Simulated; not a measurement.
**CuCl: do energies and stresses tell the same story?**

Computed with an electronic-structure code, DFT PBE, scalar-relativistic, plane waves, PAW.

Cutoff 420 eV; k points 12×12×12 on the computed 2-atom cell (Γ-centred); Gaussian smearing, width 0.02 eV; no spin polarisation.

Relaxed cell: F-43m, a = 5.424 Å, b = 5.424 Å, c = 5.424 Å, α = 90.00°, β = 90.00°, γ = 90.00°, 2 atoms in the primitive cell.

Energies at zero smearing and pressures from the stress tensor, at volumes with shape and atoms relaxed:
```tsv
V (Å³/atom)	E − E(first) (meV/atom)	P (GPa)
17.558	0.00	8.62
18.156	-26.84	5.83
18.755	-44.17	3.52
19.353	-53.59	1.59
19.952	-56.45	-0.01
20.551	-53.85	-1.34
21.149	-46.69	-2.45
21.947	-31.39	-3.64
```

Problem. Check P = −dE/dV between neighbouring volumes, and get the bulk modulus from the pressures alone.

Solution. With 1 eV/Å³ = 160.2 GPa:
| middle V (Å³/atom) | −ΔE/ΔV (GPa) | mean P (GPa) |
| --- | --- | --- |
| 17.857 | 7.184 | 7.227 |
| 18.456 | 4.639 | 4.674 |
| 19.054 | 2.522 | 2.553 |
| 19.653 | 0.765 | 0.789 |
| 20.251 | -0.697 | -0.678 |
| 20.850 | -1.915 | -1.899 |
| 21.548 | -3.073 | -3.048 |

The two differ by 0.04 GPa at most. The mean of two end pressures misses the average over a step by about ΔV² P″/12, up to 0.04 GPa here; with that taken off 0.00 GPa remains. Around V = 19.952 Å³/atom, the two neighbours give B = −V ΔP/ΔV = 19.952 × 2.93 / 1.197 = 48.9 GPa, against B0 = 48.7 GPa from the Birch–Murnaghan fit of the energies.

A ferromagnetic start lost its moments in a first run, so spin was left out; other magnetic orders weren't tried.

Wall times with 2 atoms in the input, where recorded: PBE fixed-volume relaxation (7 runs), 27 to 32 s each; PBE single point, 67 s; PBE cell relaxation, 95 s. They ran on one thread of Arm Neoverse V1. Launch command: `dft run input.yaml --threads 1 --pin off --max-ram 2560MiB --backend cpu --events-out ev --progress --plain --runs-dir out`. This isn't a like-for-like benchmark. The hosts were shared with other jobs. The program was a development build.
